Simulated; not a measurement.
CuO (Tenorite): equation of state with r2SCAN

Crystal: CuO (Tenorite).

```
Cu O
1.0
     2.34185   -1.71130    0.00000
     2.34185    1.71130    0.00000
    -0.85003    0.00000    5.05787
Cu O
2 2
Direct
  0.50000 0.00000 0.50000
  0.00000 0.50000 0.00000
  0.41840 0.58160 0.75000
  0.58160 0.41840 0.25000
```

| Property | Result |
| --- | --- |
| Program | unnamed code |
| Task | equation of state |
| Functional | r2SCAN |
| Potentials or basis | built-in PAW |
| Cutoff | 500 eV |
| Density cutoff | 2000 eV |
| k mesh | 10 × 10 × 5 |
| Occupations | fermi-dirac, width 0.05 eV |
| Spin | no spin polarisation |

The equilibrium volume is 10.06 Å³/atom and the bulk modulus at fixed shape and positions is 187 GPa. The pressure derivative of the bulk modulus is 4.6.

Energy against volume, from the lowest point:
| volume (Å³/atom) | energy (meV/atom) |
| --- | --- |
| 9.527 | 18.20 |
| 9.730 | 6.59 |
| 9.932 | 0.73 |
| 10.135 | 0.00 |
| 10.338 | 3.85 |
| 10.540 | 11.80 |
| 10.743 | 23.41 |

All runs of the series together: 75 s on 2 threads of Arm Neoverse V1 (shared host).

Caveat: the cell was scaled at fixed shape and fractional positions, which overstates the stiffness of a crystal with free parameters, most of all of layers and chains; the PAW data sets were made with another functional, which shifts forces and pressure a little; the run has no spin polarisation.
